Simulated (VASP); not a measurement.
Set up this calculation in VASP 6.6.1, as the native input.

```
Task                   : single point
Functional             : PBE
Potentials or basis    : VASP PAW PBE potentials, release 64 (Sn_d, S)
Cutoff                 : 520 eV
k mesh                 : 8 × 8 × 3
Occupations            : gaussian, width 0.05 eV
Spin                   : no spin polarisation
Further INCAR settings : ALGO = Normal; EDIFF = 1e-07
```

The structure of SnS2 lies in POSCAR:

```
SnS2
3.6758
    1.000012753822      0.000000000000      0.000000000000
   -0.500006376898      0.866036448909      0.000000000000
    0.000000000000      0.000000000000      3.356806306110
Sn S
2 4
Direct
    0.6666666667      0.3333333333      0.1250100700
    0.3333333333      0.6666666667      0.6250100700
    0.0000000000      0.0000000000      0.5065878100
    0.0000000000      0.0000000000      0.0065878100
    0.3333333333      0.6666666667      0.2434041200
    0.6666666667      0.3333333333      0.7434041200
```

Measurements of this composition are mostly on another form, of space group No. 164.

One way to write it, as run:

INCAR

```
SYSTEM = SnS2
ALGO = Normal
EDIFF = 1E-7
ENCUT = 520
GGA = PE
ISIF = 2
ISMEAR = 0
LASPH = .TRUE.
LCHARG = .FALSE.
LREAL = .FALSE.
LWAVE = .FALSE.
NELM = 60
PREC = Accurate
SIGMA = 0.05
```

KPOINTS

```
k-points
0
G
  8 8 3
  0 0 0
```

Potentials or basis: VASP PAW PBE potentials, release 64 (Sn_d, S).

Launch:

```bash
$ cat potpaw_PBE.64/Sn_d/POTCAR potpaw_PBE.64/S/POTCAR > POTCAR
$ mpirun -np 1 vasp_std > vasp.out
```

Results of the run:

```json
{
  "Pressure": "2.1 GPa",
  "Largest force": "0.226 eV/Å",
  "Band gap on the k mesh": "1.42 eV, indirect (least direct gap 1.63 eV)"
}
```

Caveat: spin-orbit coupling is left out, which moves the levels of the heavy elements; an odd mesh through Γ misses points on the zone boundary, where band edges often lie; this functional lacks dispersion, which binds the layers, so the pressure and a relaxed spacing across them are unreliable.

It took 73 s on 1 thread of Intel(R) Xeon(R) Platinum 8375C CPU @ 2.90GHz (Ice Lake) (shared host), peak memory 0.28 GiB.
